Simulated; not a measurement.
The system is FePbO3.

```
CELL_PARAMETERS angstrom
3.94754 0.00000 0.00000
0.00000 3.94754 0.00000
0.00000 0.00000 3.94754
ATOMIC_POSITIONS crystal
Pb 0.00000 0.00000 0.00000
Fe 0.50000 0.50000 0.50000
O 0.00000 0.50000 0.50000
O 0.50000 0.00000 0.50000
O 0.50000 0.50000 0.00000
```

Measurements of this composition are mostly on another form, of space group No. 63.

Base run:

- Program: an electronic-structure code
- Functional: PBEsol
- Potentials or basis: built-in PAW
- Cutoff: 420 eV (not typed: the program's choice for these potentials)
- k mesh: 6 × 6 × 6
- Occupations: fermi-dirac, width 0.05 eV
- Spin: collinear spin, ferromagnetic start
- Starting moments: [0.0, 1.5, 0.0, 0.0, 0.0] μB
- Fixed moment: 1.5 μB

Its results: pressure -19.1 GPa; site moments Pb -0.02; Fe +1.45; O -0.02 μB.

Problem. After a change of settings the same cell gave: pressure -15.9 GPa; site moments Pb +0.02; Fe +2.43; O +0.10 μB. Which change was it?
A. fixed moment from 1.5 μB to 2.2 μB; moments at the start from [0.0, 1.5, 0.0, 0.0, 0.0] to [0.0, 2.2, 0.0, 0.0, 0.0]
B. fixed moment from 1.5 μB to 4.5 μB; moments at the start from [0.0, 1.5, 0.0, 0.0, 0.0] to [0.0, 4.5, 0.0, 0.0, 0.0]
C. fixed moment from 1.5 μB to 3 μB; moments at the start from [0.0, 1.5, 0.0, 0.0, 0.0] to [0.0, 3.0, 0.0, 0.0, 0.0]
D. fixed moment from 1.5 μB to 6 μB; moments at the start from [0.0, 1.5, 0.0, 0.0, 0.0] to [0.0, 6.0, 0.0, 0.0, 0.0]

Solution. C.

Caveats: the total moment is fixed, so each spin has its own Fermi level; a cell with one magnetic atom can't hold antiferromagnetic order, which such compounds often take; the PAW data sets come from PBE, with cores solved anew for the run's functional, which leaves a small shift of forces and pressure; the thresholds are loose for stress.

Cost: 7 timed runs behind this (PBEsol single point; inputs of 5 atoms) took 3.5 to 5.4 s of wall time each (median 4.5 s), on 2 threads of Arm Neoverse V2. Launch command: `dft run input.yaml --threads 2 --pin off --max-ram 5632MiB --backend cpu --events-out ev --progress --plain --runs-dir out`. The hosts were shared with other jobs. The program was a development build.
